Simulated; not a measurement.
Runs of the unnamed code on Pt. The structure is cubic, space group Fm-3m (No. 225). Conventional cell: a = 3.922 Å, b = 3.922 Å, c = 3.922 Å, α = 90.00°, β = 90.00°, γ = 90.00°. Around Pt (site symmetry m-3m) lie 12 Pt at 2.77 Å.

| task | level | potentials or basis | cell | cutoff (eV) | smearing | basis error allowed | pressure (GPa) | relaxed volume (Å³/atom) |
| --- | --- | --- | --- | --- | --- | --- | --- | --- |
| single point | RPBE | all-electron LAPW, scalar-relativistic | the cell as VASP's run set it | 271 | gaussian 0.02 eV | 0.001 eV/atom | (b) | - |
| relaxation of cell and atoms | revPBE+D3(BJ) | all-electron LAPW, scalar-relativistic | relaxed | - | fermi-dirac 0.05 eV | 0.001 eV/atom | 0.0 | 14.91 |
| band structure | PBEsol | all-electron LAPW, scalar-relativistic | as given | 270 | fermi-dirac 0.05 eV | 0.001 eV/atom | -0.6 | - |
| relaxation of cell and atoms | BLYP+D4 | all-electron LAPW, scalar-relativistic | relaxed | - | fermi-dirac 0.05 eV | 0.001 eV/atom | 0.0 | (a) |
| band structure | PBEsol | all-electron LAPW, inner shells corrected to Dirac's equation | as given | 270 | fermi-dirac 0.05 eV | 0.001 eV/atom | -0.5 | - |
| band structure | PBEsol | all-electron PAW datasets made for the crystal | as given | 280 | fermi-dirac 0.05 eV | - | -0.6 | - |
| band structure | LDA | all-electron LAPW, scalar-relativistic | as given | 270 | fermi-dirac 0.05 eV | 0.001 eV/atom | -6.0 | - |
| band structure | PBEsol | all-electron LAPW, non-relativistic | as given | 270 | fermi-dirac 0.05 eV | 0.001 eV/atom | 33.5 | - |

Alike in all rows: no spin polarisation; k mesh 12 × 12 × 12.

Q: Estimate the missing entries.

A: (a) 15.64; (b) 14.4.

Caveats: the pressure on the cell as given is tens of GPa (some runs); relativity is left out, which matters for the heavier elements (some runs).

The runs don't all hold the same shells in valence.

Runs at the PBE level aren't shown here.

Wall times: RPBE single point, 10 s; LDA band structure, 11 s; PBEsol band structure (4 runs), 8.2 to 14 s each; revPBE+D3(BJ) cell relaxation, 25 s; BLYP+D4 cell relaxation, 29 s. They ran on one thread of Arm Neoverse V1 or Arm Neoverse V2. Launch command: `dft run input.yaml --threads 1 --pin off --max-ram 3072MiB --backend cpu --events-out ev --progress --plain --runs-dir out`. The times give a sense of scale, and aren't a controlled comparison. The hosts were shared with other jobs. The unnamed code was a development build.
